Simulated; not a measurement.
Property card for InP

All numbers below come from an electronic-structure code, DFT r2SCAN, scalar-relativistic, plane waves, PAW.

Settings: cutoff 500 eV, Γ-centred mesh 6×6×4 on the computed 4-atom cell, Gaussian smearing of 0.02 eV; no spin polarisation.

The structure is relaxed at this level of theory with its symmetry kept. This wurtzite form isn't the usual stable structure of the compound.

```yaml
crystal:
  lattice:
    - [4.17041, 0.00000, 0.00000]
    - [-2.08520, 3.61168, 0.00000]
    - [0.00000, 0.00000, 6.84400]
  atoms:
    - { symbol: In, position: [0.66667, 0.33333, 0.50023] }
    - { symbol: In, position: [0.33333, 0.66667, 0.00023] }
    - { symbol: P, position: [0.66667, 0.33333, 0.87477] }
    - { symbol: P, position: [0.33333, 0.66667, 0.37477] }
```

```json
{"Space group": "P6_3mc (No. 186)", "Volume per atom": "25.77 Å³", "Formation energy from the elements' standard states (uncorrected)": "-0.371 eV/atom", "Generalised Kohn–Sham band gap": "1.10 eV, direct at Γ", "Löwdin character of the top 1 eV of the valence band": "P 3p 82 %, In 5p 15 %", "Löwdin character of the lowest 1 eV of the conduction band": "In 5s 32 %, In 5p 25 %, P 3s 23 %, P 3p 14 %, unprojected 6 %", "Electron masses at the edge by Cartesian direction of the standard setting (m_e; degenerate bands sorted by energy; no spin-orbit coupling)": "x: 0.085; y: 0.085; z: 0.073", "Hole masses at the edge by Cartesian direction of the standard setting (m_e; degenerate bands sorted by energy; no spin-orbit coupling)": "x: 1.0, 0.078; y: 1.0, 0.078; z: 1.0, 1.0", "Bulk modulus": "68 GPa", "Its pressure derivative": "4.5", "Bader charges (e)": "In (2 in the cell) 0.98, P (2 in the cell) -0.98"}
```

Run times: 9 of the runs behind this took 19 s to 3.6 min of wall time each (median 72 s), on one thread of AMD EPYC 7571 or Intel Xeon at 2.5 GHz (Skylake/Cascade Lake), where recorded. Of these: r2SCAN fixed-volume relaxation (4 runs), 52 to 81 s each; r2SCAN cell relaxation, 93 s; r2SCAN single point, 3.6 min. The times give a sense of scale, and aren't a controlled comparison. Some hosts were shared, and the program was a development build.
